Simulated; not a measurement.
# InP: a line through a two-coordinate scan

One line of a two-coordinate grid on InP (Fm-3m, No. 225; 2 atoms in the cell): strain +e along z and -e/2 along x and y is varied, at amplitude of mode 4 (178 cm⁻¹) = −0.121 Å.

Method: DFT LDA, scalar-relativistic, plane waves, PAW.

2 further runs of the same task are left out: 2 that didn't finish.

## (1) The system as given

It takes space group Fm-3m (No. 225, cubic). Conventional cell: a = 5.418 Å, b = 5.418 Å, c = 5.418 Å, α = 90.00°, β = 90.00°, γ = 90.00°. In (site symmetry m-3m) has 6 P at 2.71 Å as nearest neighbours. P (site symmetry m-3m) has 6 In at 2.71 Å as nearest neighbours.

Coordinates:

```
In P
1.0
     0.00000    2.70884    2.70884
     2.70884    0.00000    2.70884
     2.70884    2.70884    0.00000
In P
1 1
Direct
  0.00000 0.00000 0.00000
  0.50000 0.50000 0.50000
```

It is the result of an earlier relaxation at this level (volume 19.88 Å³/atom; gap on the mesh: none (metal)).

## (2) The scan

The energy is mapped over a normal mode and a strain (zone-centre modes of the cell shown) (x along [1 0 0], y along [0 1 0], z along [0 0 1] of the conventional cell).

First coordinate, amplitude of mode 4 (178 cm⁻¹), largest displacement in the unstrained cell: 7 values from −0.362 Å. Second coordinate, strain +e along z and -e/2 along x and y: 7 values from −7.00 %.

Nothing else is relaxed (the pattern is fixed in fractional coordinates). Energies count from the relaxed high-symmetry cell. Points are written as (first, second).

The modes come from a phonon run on the reference cell, made beforehand.

The patterns, per unit of each coordinate (Å):

```
atom      x1     y1     z1
 In1  -0.270  0.000  0.000
  P2   1.000  0.000  0.000
```

## (3) Point (−0.121 Å, −7.00 %)

input.yaml

```yaml
crystal:
  lattice:
    - [0.0, 2.8036454037, 2.5192176091]
    - [2.8036454037, 0.0, 2.5192176091]
    - [2.8036454037, 2.8036454037, 0.0]
  atoms:
    - { symbol: In, position: [-0.006010056, 0.006010056, 0.006010056] }
    - { symbol: P, position: [0.5222789408, 0.4777210592, 0.4777210592] }
basis:
  ecutwfc: 420
kpoints:
  mp_grid: { grid: [14, 14, 14] }
hamiltonian:
  xc: lda
  pseudopotentials: { kind: paw, paw: { folder: soft_1 } }
scf:
  occupations: { method: gaussian, width: 0.15 }
output:
  forces: true
  stress: true
  eigenvalues: true
```

On the command line:

```bash
dft run input.yaml --threads 1 --pin off --max-ram 2048MiB --backend cpu --events-out ev --progress --plain --runs-dir out
```

What it wrote (excerpt; [...] marks lines left out):

```text
Warning: <dir> the record states the generating functional pbe (its physics header spells it `PBE`), which answers neither for hamiltonian.xc's functional nor for the lda family's — results may be inconsistent (PPs are generated against a specific XC)
[...]
Warning: RAYON_NUM_THREADS=1 ignored (pool sized by the plan → 1); use --threads N
[...]
Pseudopotentials: kind: paw
Pseudopotential: In, paw, valence charge 13, recommended cutoff 420 eV (normal), <dir>
Pseudopotential: P, paw, valence charge 5, recommended cutoff 420 eV (normal), <dir>
Functional definition: SPW92
[...]
Crystal: 2 atoms, lattice volume = 39.604 Å³
Basis set: ecut = 420 eV, 789 PW (Γ)
Bands: 13, of which v1, the nominal top of the filled ones, is band 9 counted from 1 (8 counted from 0)
Symmetry: 4 space group operations
Space group: Fmm2 (ITA 42), of the structure as read, at distance tolerance 3.4e-5 Å
k-points: 428 of 2744 (time reversal used)
[...]
SCF iter   1: F=—  HF=-6183.276796 eV  |F-HF|=—  |Δ(HF+E_count)|=         —  Δρ=2.82e-2  dr2=5.15e-1  ethr=3.10e-3  ⟨swp⟩=6.0  Hψ=36728  notcnv=0
[...]
SCF iter   7: F=-6183.108533 eV  HF=-6183.108533 eV  |F-HF|=2.58e-9  |Δ(HF+E_count)|=   1.06e-7  Δρ=5.34e-6  dr2=1.01e-8  ethr=5.56e-10  ⟨swp⟩=7.6  Hψ=30686  notcnv=0
[...]
SCF converged after 7 iterations
Free energy (F): -6183.108533 eV
[...]
E sigma→0 (E₀):  -6183.102702 eV
Entropy (-TS):   -0.011661 eV (-5.831 meV/atom)
Fermi energy:    9.961834 eV
[...]
--- Forces (eV/Å), atoms counted from 1 ---
  atom   1  In    -0.05001161     0.00000000     0.00000000
  atom   2  P      0.05000550     0.00000000     0.00000000
[...]
--- Stress (GPa, compression-positive) ---
       -0.824002       0.000000       0.000000
        0.000000      -3.692467       0.000000
        0.000000       0.000000      13.104298
  P = ⅓ Tr σ = 2.8626 GPa (28.626 kbar)
--- Band table (eV; the first three rows and the last of 428) ---
  k-point 0: bands = ["-4.4473", "-4.3318", "-4.3250", "-4.3082", "-4.2343", "-2.5563", "8.9461", "9.9810", "10.0165", "11.0038", "16.8303", "16.9243", "17.1231"]
[...]
```

It took 38 s on 1 thread of Arm Neoverse N1, shared host; peak memory 0.5 GiB.

On the map this point reads 0.15 eV.

## (4) Grid point (−0.121 Å, −4.67 %)

input.yaml, as its differences from that of step 3:

```diff
@@ -2,5 +2,5 @@
   lattice:
-    - [0.0, 2.8036454037, 2.5192176091]
-    - [2.8036454037, 0.0, 2.5192176091]
-    - [2.8036454037, 2.8036454037, 0.0]
+    - [0.0, 2.7720874626, 2.5823334911]
+    - [2.7720874626, 0.0, 2.5823334911]
+    - [2.7720874626, 2.7720874626, 0.0]
   atoms:
```

On the command line:

```bash
dft run input.yaml --threads 1 --pin off --max-ram 2048MiB --backend cpu --events-out ev --progress --plain --runs-dir out
```

What it wrote (excerpt; [...] marks lines left out):

```text
[...]
SCF converged after 7 iterations
Free energy (F): -6183.180495 eV
[...]
E sigma→0 (E₀):  -6183.173813 eV
Entropy (-TS):   -0.013364 eV (-6.682 meV/atom)
Fermi energy:    9.927643 eV
[...]
--- Forces (eV/Å), atoms counted from 1 ---
  atom   1  In    -0.20636256     0.00000000     0.00000000
  atom   2  P      0.20635370     0.00000000     0.00000000
[...]
--- Stress (GPa, compression-positive) ---
        0.213241       0.000000       0.000000
        0.000000      -2.939478       0.000000
        0.000000       0.000000       7.449209
  P = ⅓ Tr σ = 1.5743 GPa (15.743 kbar)
--- Band table (eV; the first three rows and the last of 428) ---
  k-point 0: bands = ["-4.3806", "-4.3214", "-4.3193", "-4.3142", "-4.2581", "-2.5899", "9.1756", "9.8398", "9.8802", "10.8916", "16.8154", "16.9246", "17.0799"]
[...]
```

It took 35 s on 1 thread of Arm Neoverse N1, shared host; peak memory 0.5 GiB.

Energy on the map's scale: 0.08 eV.

## (5) Grid point (−0.121 Å, −2.33 %)

input.yaml, as its differences from that of step 4:

```diff
@@ -2,5 +2,5 @@
   lattice:
-    - [0.0, 2.7720874626, 2.5823334911]
-    - [2.7720874626, 0.0, 2.5823334911]
-    - [2.7720874626, 2.7720874626, 0.0]
+    - [0.0, 2.7403940798, 2.6457202568]
+    - [2.7403940798, 0.0, 2.6457202568]
+    - [2.7403940798, 2.7403940798, 0.0]
   atoms:
```

On the command line:

```bash
dft run input.yaml --threads 1 --pin off --max-ram 2048MiB --backend cpu --events-out ev --progress --plain --runs-dir out
```

What it wrote (excerpt; [...] marks lines left out):

```text
[...]
SCF converged after 7 iterations
Free energy (F): -6183.216780 eV
[...]
E sigma→0 (E₀):  -6183.210474 eV
Entropy (-TS):   -0.012612 eV (-6.306 meV/atom)
Fermi energy:    9.906327 eV
[...]
--- Forces (eV/Å), atoms counted from 1 ---
  atom   1  In    -0.35771677     0.00000000     0.00000000
  atom   2  P      0.35770618     0.00000000     0.00000000
[...]
--- Stress (GPa, compression-positive) ---
        1.491941       0.000000       0.000000
        0.000000      -1.913978       0.000000
        0.000000       0.000000       3.120831
  P = ⅓ Tr σ = 0.8996 GPa (8.996 kbar)
--- Band table (eV; the first three rows and the last of 428) ---
  k-point 0: bands = ["-4.3447", "-4.3265", "-4.3120", "-4.3039", "-4.2810", "-2.6082", "9.4079", "9.7075", "9.7513", "10.8253", "16.8252", "16.9593", "16.9722"]
[...]
```

Wall time 37 s (1 thread of Arm Neoverse N1, shared host); peak memory 0.5 GiB.

That is 0.040 eV from the zero.

## (6) The run at (−0.121 Å, 0.00 %)

input.yaml, as its differences from that of step 5:

```diff
@@ -2,5 +2,5 @@
   lattice:
-    - [0.0, 2.7403940798, 2.6457202568]
-    - [2.7403940798, 0.0, 2.6457202568]
-    - [2.7403940798, 2.7403940798, 0.0]
+    - [0.0, 2.7088361388, 2.7088361388]
+    - [2.7088361388, 0.0, 2.7088361388]
+    - [2.7088361388, 2.7088361388, 0.0]
   atoms:
```

On the command line:

```bash
dft run input.yaml --threads 1 --pin off --max-ram 2048MiB --backend cpu --events-out ev --progress --plain --runs-dir out
```

What it wrote (excerpt; [...] marks lines left out):

```text
Warning: <dir> the record states the generating functional pbe (its physics header spells it `PBE`), which answers neither for hamiltonian.xc's functional nor for the lda family's — results may be inconsistent (PPs are generated against a specific XC)
[...]
Warning: RAYON_NUM_THREADS=1 ignored (pool sized by the plan → 1); use --threads N
[...]
Pseudopotentials: kind: paw
Pseudopotential: In, paw, valence charge 13, recommended cutoff 420 eV (normal), <dir>
Pseudopotential: P, paw, valence charge 5, recommended cutoff 420 eV (normal), <dir>
Functional definition: SPW92
[...]
Crystal: 2 atoms, lattice volume = 39.754 Å³
Basis set: ecut = 420 eV, 749 PW (Γ)
Bands: 13, of which v1, the nominal top of the filled ones, is band 9 counted from 1 (8 counted from 0)
Symmetry: 8 space group operations
Space group: I4mm (ITA 107), of the structure as read, at distance tolerance 3.4e-5 Å
k-points: 244 of 2744 (time reversal used)
[...]
SCF iter   1: F=—  HF=-6183.371384 eV  |F-HF|=—  |Δ(HF+E_count)|=         —  Δρ=2.69e-2  dr2=4.66e-1  ethr=3.10e-3  ⟨swp⟩=6.0  Hψ=20993  notcnv=0
[...]
SCF iter   7: F=-6183.220866 eV  HF=-6183.220866 eV  |F-HF|=2.41e-9  |Δ(HF+E_count)|=   7.01e-8  Δρ=5.34e-6  dr2=7.18e-9  ethr=5.56e-10  ⟨swp⟩=7.6  Hψ=17247  notcnv=0
[...]
SCF converged after 7 iterations
Free energy (F): -6183.220866 eV
[...]
E sigma→0 (E₀):  -6183.214522 eV
Entropy (-TS):   -0.012687 eV (-6.344 meV/atom)
Fermi energy:    9.890710 eV
[...]
--- Forces (eV/Å), atoms counted from 1 ---
  atom   1  In    -0.50440474    -0.00000000     0.00000000
  atom   2  P      0.50439042    -0.00000000     0.00000000
[...]
--- Stress (GPa, compression-positive) ---
        3.182387       0.000000       0.000000
        0.000000      -0.439988       0.000000
        0.000000       0.000000      -0.439988
  P = ⅓ Tr σ = 0.7675 GPa (7.675 kbar)
--- Band table (eV; the first three rows and the last of 244) ---
  k-point 0: bands = ["-4.3451", "-4.3196", "-4.3020", "-4.3020", "-4.2930", "-2.6136", "9.5871", "9.6328", "9.6328", "10.8026", "16.8468", "16.8468", "17.0253"]
[...]
```

Wall time 21 s (1 thread of Arm Neoverse N1, shared host); peak memory 0.4 GiB.

On the map this point reads 0.036 eV.

## (7) Grid point (−0.121 Å, 2.33 %)

input.yaml, as its differences from that of step 6:

```diff
@@ -2,5 +2,5 @@
   lattice:
-    - [0.0, 2.7088361388, 2.7088361388]
-    - [2.7088361388, 0.0, 2.7088361388]
-    - [2.7088361388, 2.7088361388, 0.0]
+    - [0.0, 2.6772781978, 2.7719520208]
+    - [2.6772781978, 0.0, 2.7719520208]
+    - [2.6772781978, 2.6772781978, 0.0]
   atoms:
```

On the command line:

```bash
dft run input.yaml --threads 1 --pin off --max-ram 2048MiB --backend cpu --events-out ev --progress --plain --runs-dir out
```

What it wrote (excerpt; [...] marks lines left out):

```text
[...]
SCF converged after 7 iterations
Free energy (F): -6183.197979 eV
[...]
E sigma→0 (E₀):  -6183.191871 eV
Entropy (-TS):   -0.012216 eV (-6.108 meV/atom)
Fermi energy:    9.906883 eV
[...]
--- Forces (eV/Å), atoms counted from 1 ---
  atom   1  In    -0.64700307     0.00000000     0.00000000
  atom   2  P      0.64698924     0.00000000    -0.00000000
[...]
--- Stress (GPa, compression-positive) ---
        5.008233      -0.000000      -0.000000
       -0.000000       1.152587       0.000000
       -0.000000       0.000000      -2.928028
  P = ⅓ Tr σ = 1.0776 GPa (10.776 kbar)
--- Band table (eV; the first three rows and the last of 428) ---
  k-point 0: bands = ["-4.3602", "-4.3267", "-4.3266", "-4.2962", "-4.2861", "-2.6062", "9.4835", "9.5301", "9.8468", "10.8226", "16.7271", "16.8506", "17.1216"]
[...]
```

Run time: 39 s. Hardware: 1 thread of Arm Neoverse N1, shared host; peak memory 0.5 GiB.

Energy on the map's scale: 0.06 eV.

## (8) Point (−0.121 Å, 4.67 %)

input.yaml, as its differences from that of step 7:

```diff
@@ -2,5 +2,5 @@
   lattice:
-    - [0.0, 2.6772781978, 2.7719520208]
-    - [2.6772781978, 0.0, 2.7719520208]
-    - [2.6772781978, 2.6772781978, 0.0]
+    - [0.0, 2.645584815, 2.8353387865]
+    - [2.645584815, 0.0, 2.8353387865]
+    - [2.645584815, 2.645584815, 0.0]
   atoms:
```

On the command line:

```bash
dft run input.yaml --threads 1 --pin off --max-ram 2048MiB --backend cpu --events-out ev --progress --plain --runs-dir out
```

What it wrote (excerpt; [...] marks lines left out):

```text
[...]
SCF converged after 7 iterations
Free energy (F): -6183.152145 eV
[...]
E sigma→0 (E₀):  -6183.146166 eV
Entropy (-TS):   -0.011956 eV (-5.978 meV/atom)
Fermi energy:    9.938604 eV
[...]
--- Forces (eV/Å), atoms counted from 1 ---
  atom   1  In    -0.79055075     0.00000000     0.00000000
  atom   2  P      0.79053114     0.00000000     0.00000000
[...]
--- Stress (GPa, compression-positive) ---
        7.241193       0.000000       0.000000
        0.000000       3.105307       0.000000
        0.000000       0.000000      -4.765170
  P = ⅓ Tr σ = 1.8604 GPa (18.604 kbar)
--- Band table (eV; the first three rows and the last of 428) ---
  k-point 0: bands = ["-4.3795", "-4.3484", "-4.3416", "-4.2876", "-4.2764", "-2.5906", "9.3947", "9.4414", "10.0373", "10.8826", "16.6225", "16.7633", "17.2466"]
[...]
```

It took 39 s on 1 thread of Arm Neoverse N1, shared host; peak memory 0.5 GiB.

On the map this point reads 0.10 eV.

## (9) Grid point (−0.121 Å, 7.00 %)

input.yaml, as its differences from that of step 8:

```diff
@@ -2,5 +2,5 @@
   lattice:
-    - [0.0, 2.645584815, 2.8353387865]
-    - [2.645584815, 0.0, 2.8353387865]
-    - [2.645584815, 2.645584815, 0.0]
+    - [0.0, 2.6140268739, 2.8984546685]
+    - [2.6140268739, 0.0, 2.8984546685]
+    - [2.6140268739, 2.6140268739, 0.0]
   atoms:
```

On the command line:

```bash
dft run input.yaml --threads 1 --pin off --max-ram 2048MiB --backend cpu --events-out ev --progress --plain --runs-dir out
```

What it wrote (excerpt; [...] marks lines left out):

```text
Warning: <dir> the record states the generating functional pbe (its physics header spells it `PBE`), which answers neither for hamiltonian.xc's functional nor for the lda family's — results may be inconsistent (PPs are generated against a specific XC)
[...]
Warning: RAYON_NUM_THREADS=1 ignored (pool sized by the plan → 1); use --threads N
[...]
Pseudopotentials: kind: paw
Pseudopotential: In, paw, valence charge 13, recommended cutoff 420 eV (normal), <dir>
Pseudopotential: P, paw, valence charge 5, recommended cutoff 420 eV (normal), <dir>
Functional definition: SPW92
[...]
Crystal: 2 atoms, lattice volume = 39.611 Å³
Basis set: ecut = 420 eV, 789 PW (Γ)
Bands: 13, of which v1, the nominal top of the filled ones, is band 9 counted from 1 (8 counted from 0)
Symmetry: 4 space group operations
Space group: Fmm2 (ITA 42), of the structure as read, at distance tolerance 3.4e-5 Å
k-points: 428 of 2744 (time reversal used)
[...]
SCF iter   1: F=—  HF=-6183.255334 eV  |F-HF|=—  |Δ(HF+E_count)|=         —  Δρ=2.83e-2  dr2=5.21e-1  ethr=3.10e-3  ⟨swp⟩=6.0  Hψ=36814  notcnv=0
[...]
SCF iter   7: F=-6183.084606 eV  HF=-6183.084606 eV  |F-HF|=6.35e-9  |Δ(HF+E_count)|=   6.00e-8  Δρ=6.24e-6  dr2=1.61e-8  ethr=5.56e-10  ⟨swp⟩=7.7  Hψ=31215  notcnv=0
[...]
SCF converged after 7 iterations
Free energy (F): -6183.084606 eV
[...]
E sigma→0 (E₀):  -6183.077939 eV
Entropy (-TS):   -0.013335 eV (-6.667 meV/atom)
Fermi energy:    9.976851 eV
[...]
--- Forces (eV/Å), atoms counted from 1 ---
  atom   1  In    -0.94010484     0.00000000     0.00000000
  atom   2  P      0.94008516     0.00000000     0.00000000
[...]
--- Stress (GPa, compression-positive) ---
        9.850461       0.000000       0.000000
        0.000000       5.420837       0.000000
        0.000000       0.000000      -5.939191
  P = ⅓ Tr σ = 3.1107 GPa (31.107 kbar)
--- Band table (eV; the first three rows and the last of 428) ---
  k-point 0: bands = ["-4.4079", "-4.3660", "-4.3529", "-4.2739", "-4.2614", "-2.5696", "9.3216", "9.3672", "10.1915", "10.9804", "16.5329", "16.5369", "17.3975"]
[...]
```

It took 37 s on 1 thread of Arm Neoverse N1, shared host; peak memory 0.5 GiB.

Energy on the map's scale: 0.17 eV.

## (10) What came out

```
strain +e along z and -e/2 along x and y (%)  step  energy (eV)  slope (eV per %)  pressure (GPa)  largest force on an atom (eV/Å)
                                       −7.00     3         0.15            −0.040            2.86                             0.05
                                       −4.67     4         0.08            −0.023            1.57                             0.21
                                       −2.33     5        0.040            −0.008            0.90                             0.36
                                        0.00     6        0.036             0.004            0.77                             0.50
                                        2.33     7         0.06             0.015            1.08                             0.65
                                        4.67     8         0.10             0.024            1.86                             0.79
                                        7.00     9         0.17             0.033            3.11                             0.94
```

Energies count from the relaxed high-symmetry cell. Slopes come from the forces (and the stress, where the cell changes), not from differences of energies.

What this shows: Along the line the energy is lowest at 0.00 %, 0.036 eV from the zero. Energies and slopes round the minimum, fitted together, put the minimum at −0.862 %, with a curvature of about 0.0054 eV per %². The highest point computed, at 7.00 %, lies 0.14 eV above the lowest. This is one cut through a surface in two coordinates; the map's lowest point lies off it. With the other coordinates free, the energies away from the reference would be the same or lower.
